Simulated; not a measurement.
Runs of the program on SnS2 (Berndtite-2T). It takes space group P-3m1 (No. 164, trigonal). The conventional cell has a = 3.639 Å, b = 3.639 Å, c = 5.868 Å, α = 90.00°, β = 90.00°, γ = 120.00°. Sn (site symmetry -3m) has 6 S at 2.56 Å as nearest neighbours. S (site symmetry 3m) has 3 Sn at 2.56 Å as nearest neighbours.

```csv
task,level,potentials or basis,spin,cell,k mesh,cutoff (eV),smearing,driver,conventional,other keys,gap on the mesh (eV),pressure (GPa),moment (μB),largest force (eV/Å)
Wannier functions,PBEsol+D3(BJ),SPMS NC,off,as given,8 × 8 × 5,544,tetrahedron,chain,-,-,1.35,-,-,-
single point,PBEsol+D3(BJ),built-in PAW,off,cell strained at random at fixed volume,6 × 7 × 4,420,gaussian 0.1 eV,-,-,-,1.25,-0.8,-,0.21
projected density of states,exchange-only PBE+d4,SPMS NC,"collinear, ferromagnetic start","atoms moved at random, drawn with an rms of 0.1 Å",7 × 7 × 4,544,fermi-dirac 0.15 eV,chain,-,scf.eigensolver.kind = davidson; hamiltonian.dispersion = d4; …,1.43,14.2,0.00,1.87
relaxation of the atoms,revPBE+D3(BJ)+ATM,PseudoDojo standard,off,"atoms relaxed from: atoms moved at random, drawn with an rms of 0.1 Å",7 × 7 × 4,980,tetrahedron,chain,-,scf.occupations.width = left out; …,1.50,-0.3,-,-
single point,r2SCAN,built-in PAW accurate,"non-collinear, ferromagnetic start",as given,8 × 8 × 5,770,methfessel-paxton 0.01 eV,chain,yes,-,1.78,2.1,0.00,(a)
single point,PBEsol+D3(BJ),built-in PAW,off,cell strained at random at fixed volume,6 × 7 × 4,420,gaussian 0.1 eV,calculator,-,-,1.25,-0.8,-,0.21
```

**Question.** Estimate the missing entries.

**Answer.** (a) 0.02.

Caveats: odd divisions of the mesh miss points on the zone boundary, where band edges often lie, so the gap on the mesh can be too wide; spin-orbit coupling is left out, which moves the levels of the heavy elements; the potentials were made for another functional, which shifts forces and pressure (some runs); the starting moments weren't kept (some runs); some levels weren't fully converged (some runs); the PAW data sets come from PBE, with cores solved anew for the run's functional, which leaves a small shift of forces and pressure (some runs); the dispersion damping was fitted for another functional or another form of the correction (some runs).

A k mesh can miss the band edges, and the runs leave out spin-orbit coupling on Sn.

The runs don't all hold the same shells in valence.

Runs at the PBE level aren't shown here.

Time and hardware: 6 timed runs behind this (inputs of 3 atoms) took 2.2 to 81 s of wall time each (median 25 s), on 2 threads of Arm Neoverse V2. Among them: PBEsol+D3(BJ) single point (2 runs), 2.2 to 3.1 s each; r2SCAN single point, 79 s. The times give a sense of scale, and aren't a controlled comparison. The hosts were shared with other jobs. The program was a development build.
